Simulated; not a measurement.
## Al$_{2}$O$_{3}$: do energies and stresses tell the same story?

Method: DFT r2SCAN, scalar-relativistic, plane waves, PAW.

Settings: cutoff 500 eV, Γ-centred mesh 12×12×12 on the computed 5-atom cell, Gaussian smearing of 0.02 eV; no spin polarisation.

Relaxed cell: R3m, a = 3.003 Å, b = 3.003 Å, c = 17.340 Å, α = 90.00°, β = 90.00°, γ = 120.00°, 5 atoms in the primitive cell. This form isn't the usual stable structure of the compound.

Energies at zero smearing and pressures from the stress tensor, at volumes with shape and atoms relaxed:
```
V (Å³/atom) E − E(first) (meV/atom) P (GPa)
      7.944                     0.00    38.39
      8.214                   -54.59    26.51
      8.485                   -90.55    16.30
      8.756                  -110.51     7.54
      9.027                  -116.72     0.00
      9.298                  -111.10    -6.48
      9.568                   -95.34   -12.03
```

Check P = −dE/dV between neighbouring volumes, and get the bulk modulus from the pressures alone.

With 1 eV/Å³ = 160.2 GPa:
```csv
middle V (Å³/atom),−ΔE/ΔV (GPa),mean P (GPa)
8.079,32.296,32.450
8.350,21.277,21.406
8.621,11.810,11.922
8.891,3.673,3.769
9.162,-3.325,-3.243
9.433,-9.326,-9.257
```

The two differ by 0.15 GPa at most. The mean of two end pressures misses the average over a step by about ΔV² P″/12, up to 0.15 GPa here; with that taken off 0.00 GPa remains. Around V = 9.027 Å³/atom, the two neighbours give B = −V ΔP/ΔV = 9.027 × 14.02 / 0.542 = 233.7 GPa, against B0 = 232.6 GPa from the Birch–Murnaghan fit of the energies.

Wall time of the runs with 5 atoms in the input, where recorded: r2SCAN fixed-volume relaxation (4 runs), 1.9 to 3.3 min each; r2SCAN single point, 2.9 min; r2SCAN cell relaxation, 4.1 min. They ran on one thread of Intel Xeon at 2.7 GHz. Launch command: `dft run input.yaml --threads 1 --pin off --max-ram 2560MiB --backend cpu --events-out ev --progress --plain --runs-dir out`. This isn't a like-for-like benchmark. The hosts were shared, so the times are rough. The program was a development build.
